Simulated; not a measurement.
**ZnS with phosphorus replacing S, one structure, two calculations**

Cell: a supercell of ZnS (space group P6_3mc) built from a computed structure from the Materials Project (it need not be an observed phase), with the ions relaxed around the defect (PBE).

```xyz
60
Lattice="5.7110 3.2972 0.0000 -5.7110 3.2972 0.0000 0.0000 0.0000 31.1424" Properties=species:S:1:pos:R:3 pbc="T T T"
Zn    1.9037    1.0991    6.2267
Zn    0.0000    4.3963    6.2257
Zn   -1.9037    1.0991    6.2257
Zn    0.0119    0.0069   24.8693
Zn   -1.9156    3.3041   24.8693
Zn    1.9037    3.2835   24.8693
Zn    1.9037    1.0991   28.0092
Zn    0.0000    4.3963   27.9949
Zn   -1.9037    1.0991   27.9949
Zn    0.0388    2.1757   21.7423
Zn    3.7685    2.1757   21.7423
Zn   -3.8073    2.2430   21.7423
Zn    0.0004    2.1979    3.1043
Zn    3.8070    2.1979    3.1043
Zn   -3.8073    2.1986    3.1043
Zn    1.9037    1.0991   18.7906
Zn    0.0000    4.3963   18.7406
Zn   -1.9037    1.0991   18.7406
Zn   -0.0017   -0.0010   -0.0162
Zn   -1.9020    3.2963   -0.0162
Zn    1.9037    3.2992   -0.0162
Zn    0.0018    2.1971   12.4806
Zn    3.8056    2.1971   12.4806
Zn   -3.8073    2.2002   12.4806
Zn   -0.0004   -0.0002    9.3493
Zn   -1.9033    3.2970    9.3493
Zn    1.9037    3.2976    9.3493
Zn   -0.0081   -0.0047   15.6170
Zn   -1.8956    3.2926   15.6170
Zn    1.9037    3.3066   15.6170
S     1.9037    1.0991    8.5477
S     0.0000    4.3963    8.5465
S    -1.9037    1.0991    8.5465
S    -0.0005   -0.0003    2.3384
S    -1.9032    3.2969    2.3384
S     1.9037    3.2978    2.3384
P     1.9037    1.0991   21.0539
S     0.0000    4.3963   21.0467
S    -1.9037    1.0991   21.0467
S     0.0036    0.0021   27.2665
S    -1.9073    3.2993   27.2665
S     1.9037    3.2931   27.2665
S    -0.0149    2.2068   24.1604
S     3.8222    2.2068   24.1604
S    -3.8073    2.1809   24.1604
S    -0.0058   -0.0033   17.8953
S    -1.8979    3.2939   17.8953
S     1.9037    3.3039   17.8953
S     0.0002    2.1980    5.4417
S     3.8071    2.1980    5.4417
S    -3.8073    2.1984    5.4417
S     0.0056    2.1949   14.7763
S     3.8017    2.1949   14.7763
S    -3.8073    2.2046   14.7763
S     1.9037    1.0991   30.3852
S     0.0000    4.3963   30.3762
S    -1.9037    1.0991   30.3762
S    -0.0012   -0.0007   11.6549
S    -1.9024    3.2965   11.6549
S     1.9037    3.2987   11.6549
```

Atom numbers follow the list; atoms alike are taken as one site, whose name carries the number of the first.

First run. Level of theory: DFT, PBE, plane waves and PAW, scalar-relativistic, 420 eV cutoff, Γ-centred 3×3×1 k-points, Fermi–Dirac smearing 0.01 eV, cell charge -1.

| site | atom | V_zz (10²¹ V/m²) | η |
| --- | --- | --- | --- |
| Zn4 | 4 | 3.19 | 0.03 |
| Zn7 | 7 | 2.05 | 0.00 |
| Zn8 | 8 | 2.21 | 0.00 |
| Zn10 | 10 | -6.08 | 0.67 |
| Zn16 | 16 | -6.24 | 0.00 |
| Zn17 | 17 | -1.91 | 0.00 |
| Zn19 | 19 | 1.37 | 0.00 |
| Zn22 | 22 | -2.16 | 0.02 |
| Zn28 | 28 | -2.74 | 0.14 |
| S34 | 34 | -0.74 | 0.01 |
| P | 37 | 1.20 | 0.00 |
| S43 | 43 | -2.15 | 0.12 |
| S46 | 46 | 2.31 | 0.54 |
| S58 | 58 | 0.98 | 0.03 |

Second run. The same atoms and settings, except that the functional is r2SCAN and the cutoff is 500 eV.

(1) What does the second run give?

## Answers

(1) 

```json
{"site": "Zn4", "atom": "4", "V_zz": "3.31", "η": "0.03", "change of V_zz": "+0.12"}
{"site": "Zn7", "atom": "7", "V_zz": "2.14", "η": "0.00", "change of V_zz": "+0.09"}
{"site": "Zn8", "atom": "8", "V_zz": "2.30", "η": "0.00", "change of V_zz": "+0.09"}
{"site": "Zn10", "atom": "10", "V_zz": "-6.39", "η": "0.64", "change of V_zz": "-0.31"}
{"site": "Zn16", "atom": "16", "V_zz": "-6.64", "η": "0.00", "change of V_zz": "-0.40"}
{"site": "Zn17", "atom": "17", "V_zz": "-1.99", "η": "0.00", "change of V_zz": "-0.08"}
{"site": "Zn19", "atom": "19", "V_zz": "1.41", "η": "0.00", "change of V_zz": "+0.04"}
{"site": "Zn22", "atom": "22", "V_zz": "-2.24", "η": "0.02", "change of V_zz": "-0.08"}
{"site": "Zn28", "atom": "28", "V_zz": "-2.88", "η": "0.13", "change of V_zz": "-0.14"}
{"site": "S34", "atom": "34", "V_zz": "-0.74", "η": "0.01", "change of V_zz": "0.00"}
{"site": "P", "atom": "37", "V_zz": "1.16", "η": "0.00", "change of V_zz": "-0.04"}
{"site": "S43", "atom": "43", "V_zz": "-2.09", "η": "0.12", "change of V_zz": "+0.06"}
{"site": "S46", "atom": "46", "V_zz": "2.22", "η": "0.54", "change of V_zz": "-0.09"}
{"site": "S58", "atom": "58", "V_zz": "0.92", "η": "0.03", "change of V_zz": "-0.06"}
```

The largest change of V_zz is on Zn16, from -6.24 to -6.64. In per cent, |V_zz| changes by +3 to +6 on Zn, -6 to -1 on S, -3 on P (all sites that start above 0.5). The table leaves out 12 of the 26 sites, with |V_zz| up to 2.53; their tensors move by 0.06 at most along any direction. The statements above cover all sites.

The defect repeats with the cell of 60 atoms, so it feels its images: sites between two images don't show the values beside a lone defect, and zeros or small values of η there can come from the images' arrangement. S and Zn carry a gradient in the pure host already, so the values there aren't the defect's effect alone. The relaxation keeps the site symmetry 3m of the start, so the impurity can move only along its axis; a start off the site could end lower. A uniform background compensates the cell's charge.
For the first run: With a gap of 0.4 eV on this mesh, small gradients can still move by 0.1 × 10²¹ V/m² or more as the k-mesh gets denser.
For the second run: With these PAW files V_zz is typically within 2 to 3 % of all-electron values, but misses above 10 % occur on Zn. With a gap of 0.7 eV on this mesh, small gradients can still move by 0.1 × 10²¹ V/m² or more as the k-mesh gets denser.

Run times: of two timed runs behind this (inputs of 60 atoms), the shorter took 2.9 min of wall time and the longer 5.4 min, on 4 threads of Arm Neoverse V1. Launch command: `dft run input.yaml --threads 4 --pin off --max-ram 8192MiB --backend cpu --events-out ev --progress --plain --runs-dir out`. The machines were shared, and the program was a development build.
